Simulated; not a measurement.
## TePd (P6_3/mmc), relaxation: input and output

The sound run that this one varies used PBEsol, PAW on the program's default frozen-core files (fitted under PBE), scalar-relativistic.

This run repeats it with other settings: scf.eigensolver.kind = davidson (was left out); basis.precision = f64 (was left out); hamiltonian.xc = rpbe (was pbesol).

Launched as:

```sh
dft run input.yaml --threads 2 --pin off --max-ram 5120MiB --backend cpu --events-out ev --progress --plain --runs-dir out
```

Input file:

```yaml
crystal:
  lattice:
    - [4.15941243696, 0.0, 0.0]
    - [-2.07970621848, 3.60215683522, 0.0]
    - [0.0, 0.0, 5.61255286794]
  atoms:
    - { symbol: Te, position: [0.333333333333, 0.666666666667, 0.25] }
    - { symbol: Te, position: [0.666666666667, 0.333333333333, 0.75] }
    - { symbol: Pd, position: [0.0, 0.0, 0.0] }
    - { symbol: Pd, position: [0.0, 0.0, 0.5] }
kpoints:
  mp_grid: { grid: [10, 10, 6] }
scf:
  occupations: { method: fermi_dirac, width: 0.1 }
  eigensolver: { kind: davidson }
hamiltonian:
  xc: rpbe
  pseudopotentials: { kind: paw }
relax:
  f_tol: 0.002
  max_steps: 80
  cell: { p_target: 30 }
output:
  forces: true
  stress: true
  write_density: true
  write_potential: true
  elf: true
  volumetric_format: npy
basis:
  precision: f64
```

The program printed:

```
Warning: RAYON_NUM_THREADS=2 ignored (pool sized by the plan → 2); use --threads N
Engine: dft, aarch64-unknown-linux-gnu
Pseudopotentials: kind: paw
Pseudopotential: Te, paw, valence charge 16, recommended cutoff 420 eV (normal), Te.paw
Pseudopotential: Pd, paw, valence charge 18, recommended cutoff 420 eV (normal), Pd.paw
Functional definition: RPBE
  parameter kappa = 0.804
  parameter beta = 0.06672455060314922
  exchange = rpbe_x(kappa = kappa, mu = beta*pi^2/3)
  correlation = pbe_c(beta = beta)
Crystal: 4 atoms, lattice volume = 84.092 Å³
Basis set: ecut = 420 eV, 1633 PW (Γ), exchange–correlation on 60×60×80 points (8 copies of the dense FFT grid, shifted against one another)
Bands: 41, of which v1, the nominal top of the filled ones, is band 34 counted from 1 (33 counted from 0)
Symmetry: 24 space group operations
Space group: P63/mmc (ITA 194), of the structure as read, at distance tolerance 4.4e-5 Å
k-points: 56 of 600
Non-local potential: Te, projectors of the file, l = 0: 2, l = 1: 2, l = 2: 2, l = 3: 2
Non-local potential: Pd, projectors of the file, l = 0: 2, l = 1: 2, l = 2: 2, l = 3: 1
PAW form: soft (Blöchl's): semilocal exchange-correlation on the pseudo side does not see the compensation charge
PAW frozen core: Te, regenerated for the run's functional, and the local potential with it (the file was generated under x = pbe(κ = 0.804, μ = 0.2195149727645171), c = pbe(β = 0.06672455060314922))
PAW frozen core: Pd, regenerated for the run's functional, and the local potential with it (the file was generated under x = pbe(κ = 0.804, μ = 0.2195149727645171), c = pbe(β = 0.06672455060314922))
PAW one-centre angular grid: Te, 590 points (default); XC on 64 Gauss nodes
PAW one-centre angular grid: Pd, 590 points (default); XC on 64 Gauss nodes
Initial density: superposition of atomic densities (neutral atoms: chi_scale 0, normalization atom), corrected by the library's trained network
[... 72 lines left out ...]
SCF 5 converged in 7 iterations: F = -27938.887337 eV  dr2 = 1.93e-11
  Residual-converged pass: ⟨swp⟩=5.0  Hψ=7418  notcnv=0  max |occ|·‖R‖ = 9.9e-9 eV (tolerance 1.0e-8 eV)  dr2=1.83e-11  dr2_onsite=1.05e-11  max |Δocc| = 1.2e-11
relax step   5: F+E_penalty+E_count = -27938.88733740 eV  Δ(F+E_penalty+E_count) = +4.959e-3 eV  max|allowed force component| = 1.156e-17 eV/Å  Δτ_max = 0.0000 Å  P = +30.020 GPa  Ω = 74.050 Å³  stress off target by 2.20e-2 GPa  ...
basis re-selected at this cell: Δ(F+E_penalty+E_count) = +4.959e-3 eV, ΔP = +0.030 GPa vs the last step (what re-selecting the basis moved, of the pressure what is left beyond the Pulay correction that the steps carried, after ...
SCF converged after 7 iterations
Free energy (F): -27938.887337 eV
Harris-Foulkes:  -27938.887337 eV  (|F-HF|=0.00e0)
Internal energy: -27938.829686 eV  (E = F + TS)
E sigma→0 (E₀):  -27938.858512 eV
Entropy (-TS):   -0.057651 eV (-14.413 meV/atom)
Fermi energy:    18.189406 eV
--- Per-component energies (eV) ---
  E_band       = -641.175577
  E_kinetic    = 1406.557946
  E_local      = -5936.366298  (includes V_loc(G=0)·N_el)
  E_nonlocal   = -188.198387
  E_hartree    = 3069.255407
  E_xc         = -593.841157
  E_vxc        = -641.354849  (∫ρ·V_xc dr)
  E_paw        = -16860.934221  (= ΣΔE_a)
  E_vpaw       = -1420.325110  (= ΣTr[D̂ρ^β])
  E_aug_tail   = 0.000047  (compensation charges beyond the density's cutoff)
  E_ewald      = -8835.007371
  E_core_change = -0.295652  (= ΣΔE_core)
  E_smearing   = -0.057651  (= −TS)
  E_closure    = -0.000000  (closes the sum)
  Σ components = -27938.887337   (vs F -27938.887337, Δ=0.00e0)
--- Forces (eV/Å), atoms counted from 1 ---
  atom   1  Te     0.00000000     0.00000000     0.00000000
  atom   2  Te    -0.00000000    -0.00000000     0.00000000
  atom   3  Pd     0.00000000     0.00000000     0.00000000
  atom   4  Pd     0.00000000     0.00000000     0.00000000
  max |Σ_I F_I| component: 1.05e-30 eV/Å
--- Stress (GPa, compression-positive) ---
       30.018830       0.000000       0.000000
       -0.000000      30.018830       0.000000
        0.000000       0.000000      30.021966
  P = ⅓ Tr σ = 30.0199 GPa (300.199 kbar)
--- Relaxed structure (4 steps of the walk, 4 accepted, 1 SCFs on fresh bases) ---
  F+E_penalty+E_count = -27938.88733740 eV   max|allowed force component| = 1.156e-17 eV/Å   (the final SCF, on the basis selected at the relaxed cell)
  cell:  # Å, volume = 74.0500 Å³
    - [3.981214408656441, 4.8759156916580195e-34, 0.0]
    - [-1.9906072043282206, 3.44783281580912, 0.0]
    - [0.0, 0.0, 5.39464957076529]
  atoms:
    - { symbol: Te, position: [0.33333333333333337, 0.6666666666666667, 0.25] }
    - { symbol: Te, position: [0.6666666666666667, 0.33333333333333337, 0.75] }
    - { symbol: Pd, position: [1.955936882929383e-34, 1.9980140809695556e-35, 0.0] }
    - { symbol: Pd, position: [1.9421999786227876e-34, 1.747392105656301e-35, 0.5] }
```

Self-consistency was reached.

### Changed settings

A Kohn-Sham response run of a crystal whose listed input keys are changed from those of a sound run with the other settings (a changed key overrides); changes are against the sound run.

- Ending: converged
- End volume change: 4.25 %
- Geometry steps: 5

Caveats: frozen-core PAW files fitted under PBE, their cores solved anew for the functional of the run.

Time and hardware: 41 s on 2 threads of Arm Neoverse V1, on a shared host, peak memory 0.45 GiB.
